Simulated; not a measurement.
Input and command of a calculation (plane waves; scalar-relativistic PAW potentials unless the input names others):

```yaml
crystal:
  lattice:
    - [4.031771486, 0.0, 0.0]
    - [-2.015885743, 3.4916165292, 0.0]
    - [0.0, 0.0, 16.7623717135]
  atoms:
    - { symbol: in, position: [0.3440733444, 0.6881466887, 0.1666581949] }
    - { symbol: In, position: [0.6774066777, 0.3548133554, 0.6666581949] }
    - { symbol: In, position: [0.3440733444, 0.6881466887, 0.3333418051] }
    - { symbol: In, position: [0.6774066777, 0.3548133554, 0.8333418051] }
    - { symbol: Se, position: [0.3333333333, 0.6666666667, 0.5898711344] }
    - { symbol: Se, position: [0.6666666667, 0.3333333333, 0.0898711344] }
    - { symbol: Se, position: [0.3333333333, 0.6666666667, 0.9101288656] }
    - { symbol: Se, position: [0.6666666667, 0.3333333333, 0.4101288656] }
basis:
  ecutwfc: 420
kpoints:
  mp_grid: { grid: [12, 12, 2] }
hamiltonian:
  xc: pbe
  dispersion: d3bj
scf:
  occupations: { method: gaussian, width: 0.03 }
  max_iter: 80
output:
  forces: true
  eigenvalues: true
  stress: true
```

```bash
dft run input.yaml --threads 2 --pin off --max-ram 5120MiB --backend cpu --events-out ev --progress --plain --runs-dir out
```

**Question.** What will the program do with this input?

**Answer.** The program refuses it, because of an unknown element (crystal.atoms[0].symbol: "In" → "in"). With the sound run's settings it is accepted.

Abridged log:
```
Error: YAML parse error: error: line 7 column 17: `in` is not an element symbol (H … Og, case-exact)
 --> <input>:7:17
  |
5 |     - [0.0, 0.0, 16.7623717135]
6 |   atoms:
7 |     - { symbol: in, position: [0.3440733444, 0.6881466887, 0.1666581949] }
  |                 ^ `in` is not an element symbol (H … Og, case-exact)
8 |     - { symbol: In, position: [0.6774066777, 0.3548133554, 0.6666581949] }
9 |     - { symbol: In, position: [0.3440733444, 0.6881466887, 0.3333418051] }
  |
```